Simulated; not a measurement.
The calculation used DFT LDA, scalar-relativistic, plane waves, PAW. Cutoff 420 eV, Γ-centred k meshes of 216 to 1728 points, fixed occupations in insulators, in metals Fermi–Dirac smearing of 0.15 eV (Gaussian, 0.2 eV, where magnetic), in cells with a very small gap Gaussian smearing of 0.01 eV, no spin polarisation. Some cells are trial structures made by swapping elements. Values of metals depend on mesh and smearing. Spin–orbit coupling is left out. Each crystal stands at its own equilibrium volume, in the symmetry named; Li3SCl has imaginary modes at Γ and would distort.

Order these crystals by the highest optical frequency at Γ (without the LO field), lowest first.
A. SnAu (P6_3/mmc, 4 atoms in the cell, 22.0 Å³/atom, Au next to 2 Au and 6 Sn)
B. Li3SCl (Pm-3m, 5 atoms in the cell, 16.0 Å³/atom, Cl next to 6 Li)
C. SnO (P4/nmm, 8 atoms in the cell, 16.4 Å³/atom, Sn next to 4 O)
D. TiGe (F-43m, 2 atoms in the cell, 23.1 Å³/atom, Ti next to 4 Ge)
E. TaF3 (Pm-3m, 4 atoms in the cell, 16.4 Å³/atom, Ta next to 6 F)

Results:

A (166 cm⁻¹), D (260 cm⁻¹), C (505 cm⁻¹), E (574 cm⁻¹), B (658 cm⁻¹).

Cost: 5 timed runs behind this (LDA phonon) took 43 s to 4.5 min of wall time each (median 2.1 min), on 1 to 4 threads of various Arm Neoverse and Intel Xeon processors (where recorded). Some hosts were shared, so the times are rough. The program was a development build.
